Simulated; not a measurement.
**Hf: the effect of functional**

The system is Hf.

```
CELL_PARAMETERS angstrom
0.00000 2.22000 2.22000
2.22000 0.00000 2.22000
2.22000 2.22000 0.00000
ATOMIC_POSITIONS crystal
Hf 0.00000 0.00000 0.00000
```

This isn't the form of Hf at room conditions, which is hcp.

Alike in all runs:

* Program: an electronic-structure code
* Task: band structure
* Potentials or basis: all-electron LAPW, scalar-relativistic
* Cutoff: 211 eV (chosen from the basis error)
* Basis error allowed: 0.001 eV/atom
* k mesh: 10 × 10 × 10
* Occupations: fermi-dirac, width 0.05 eV
* Spin: no spin polarisation

One run gave: pressure 2.5 GPa. Which functional did it use?
A. LDA
B. PBEsol
C. r2SCAN

C.

```tsv
functional	pressure (GPa)
PBEsol	-1.7
LDA	-5.7
r2SCAN	2.5
```

Timing: 3 timed runs behind this needed 7.3 to 8.2 s of wall time each, on one thread of AMD EPYC 7R13 (Zen 3) or Intel Xeon Platinum 8488C (Sapphire Rapids). The hosts were shared with other jobs. The program was a development build.
